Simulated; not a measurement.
What DFT gives for LaB₂C₂

```yaml
crystal:
  lattice:
    - [3.78367, 0.00000, 0.00000]
    - [0.00000, 3.78367, 0.00000]
    - [0.00000, 0.00000, 7.84465]
  atoms:
    - { symbol: C, position: [0.17300, 0.50000, 0.25000] }
    - { symbol: C, position: [0.50000, 0.82700, 0.75000] }
    - { symbol: C, position: [0.82700, 0.50000, 0.25000] }
    - { symbol: C, position: [0.50000, 0.17300, 0.75000] }
    - { symbol: La, position: [0.00000, 0.00000, 0.00000] }
    - { symbol: La, position: [0.00000, 0.00000, 0.50000] }
    - { symbol: B, position: [0.50000, 0.22600, 0.25000] }
    - { symbol: B, position: [0.22600, 0.50000, 0.75000] }
    - { symbol: B, position: [0.50000, 0.77400, 0.25000] }
    - { symbol: B, position: [0.77400, 0.50000, 0.75000] }
```

The numbers come from plane-wave PAW DFT: PBE, no spin polarisation, 420 eV, 9×9×5 Γ-centred k points, fermi-dirac occupations (width 0.1 eV). Nothing was relaxed.

**Formation energy.** -0.25 eV an atom against the elements' usual phases (free molecules for gases, crystals otherwise, with no correction for O₂ or N₂), so it is bound against them; other compounds may still compete. Relaxing would lower it.
**Electronic structure.** It is a metal, with about 2.7 states/eV a cell as the mean within 0.25 eV of the Fermi level, mostly La d (39 %), B p (26 %) and C p (19 %).
**Charges.** Bader charges in e: La +1.55, B +0.69, C -1.47. In the mean La gives up most and C takes most.
**Stress.** The pressure is 10.2 GPa (compression positive), so with the atoms held at these fractions the cell would first expand; the forces are large, so a full relaxation may end otherwise. The principal stresses 6.1, 12.2, 12.2 GPa differ, so its shape would change too.

Origin: a database entry at a rescaled volume. Caveats: forces this large suggest misplaced atoms in the database entry; atoms or cell far from equilibrium; f levels without a U or exact exchange are poorly placed.

Time and hardware: the run behind this (10 atoms in its input) took 2.4 min of wall time on one thread (processor not recorded). The program was a development build.
